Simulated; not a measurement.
**How much do the gradients of BiCl₃ depend on the method?**

Cell: a Materials Project structure (computed, not necessarily an observed phase).

```cif
data_BiCl3
_symmetry_space_group_name_H-M 'Pnma'
_symmetry_Int_Tables_number 62
_cell_length_a 7.7094
_cell_length_b 8.8705
_cell_length_c 6.3986
_cell_angle_alpha 90.000
_cell_angle_beta 90.000
_cell_angle_gamma 90.000
loop_
_atom_site_label
_atom_site_type_symbol
_atom_site_symmetry_multiplicity
_atom_site_Wyckoff_symbol
_atom_site_fract_x
_atom_site_fract_y
_atom_site_fract_z
Bi Bi 4 c 0.5614 0.7500 0.5090
Cl5 Cl 8 d 0.3274 0.9383 0.6404
Cl9 Cl 4 c 0.0529 0.2500 0.6422
```

One atom of each set is listed.

First run. Level of theory: DFT, PBE, plane waves and PAW, scalar-relativistic, 420 eV cutoff, Γ-centred 4×3×5 k-points, Fermi–Dirac smearing 0.02 eV.

```tsv
site	V_zz (10²¹ V/m²)	η
Bi	-20.1	0.71
Cl5	12.89	0.84
Cl9	18.97	0.33
```

Second run. The same atoms and settings, except that spin–orbit coupling is included (fully relativistic PAW files).

(1) Given the first result, estimate the second.

Answers

(1) 

| site | V_zz | η | change of V_zz |
| --- | --- | --- | --- |
| Bi | -21.5 | 0.67 | -1.40 |
| Cl5 | 13.87 | 0.76 | +0.98 |
| Cl9 | 20.1 | 0.30 | +1.10 |

The largest change of V_zz is on Bi, from -20.1 to -21.5. In per cent, |V_zz| changes by +7 on Bi, +6 to +8 on Cl (all sites that start above 0.5).

Timing: of two timed runs behind this (inputs of 16 atoms), the shorter took 36 s of wall time and the longer 5.8 min, on one thread of Intel Xeon Platinum 8559C (Emerald Rapids). Launch command: `dft run input.yaml --threads 1 --pin off --max-ram 3072MiB --backend cpu --events-out ev --progress --plain --runs-dir out`. The hosts were shared, so the times are rough. The program was a development build.
